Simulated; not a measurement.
## SrC2: the effect of functional

The system is SrC2.

```xyz
3
Lattice="-2.0433 2.0433 3.3603 2.0433 -2.0433 3.3603 2.0433 2.0433 -3.3603" Properties=species:S:1:pos:R:3 pbc="T T T"
Sr    0.0000    0.0000    0.0000
C     0.0000    0.0000    3.9517
C     0.0000    0.0000    2.7689
```

The cell isn't the ideal one: volume scaled by 0.98.

Alike in all runs:

| Item | Value |
| --- | --- |
| Program | unnamed code |
| Task | single point |
| Potentials or basis | built-in PAW |
| k mesh | 9 × 9 × 9 |
| Occupations | fermi-dirac, width 0.05 eV |
| Spin | no spin polarisation |

Q: One run gave: gap on the mesh 1.82 eV; pressure 7.0 GPa; largest force 7.47 eV/Å. Which functional did it use?
A. LDA
B. r2SCAN
C. PBEsol

A: C.

```csv
functional,cutoff,gap on the mesh (eV),pressure (GPa),largest force (eV/Å)
LDA,420 eV (not typed: the program's choice for these potentials),1.79,4.3,6.85
PBEsol,420 eV (not typed: the program's choice for these potentials),1.82,7.0,7.47
r2SCAN,500 eV (not typed: the program's choice for these potentials),2.28,8.0,6.79
```

Caveats: odd divisions of the mesh miss points on the zone boundary, where band edges often lie, so the gap on the mesh can be too wide; the PAW data sets come from PBE, with cores solved anew for the run's functional, which leaves a small shift of forces and pressure; forces of over 1 eV/Å show positions far from the minimum, so gaps and moduli don't describe the material at rest.

A k mesh can miss the band edges.

Runs at the PBE level aren't shown here.

Wall-clock times with 3 atoms in the input: LDA single point, 2.3 s; PBEsol single point, 2.4 s; r2SCAN single point, 5.4 s. They ran on 2 threads of Arm Neoverse V1. Launch command: `dft run input.yaml --threads 2 --pin off --max-ram 5632MiB --backend cpu --events-out ev --progress --plain --runs-dir out`. This isn't a like-for-like benchmark. The hosts were shared, so the times are rough. The program was a development build.
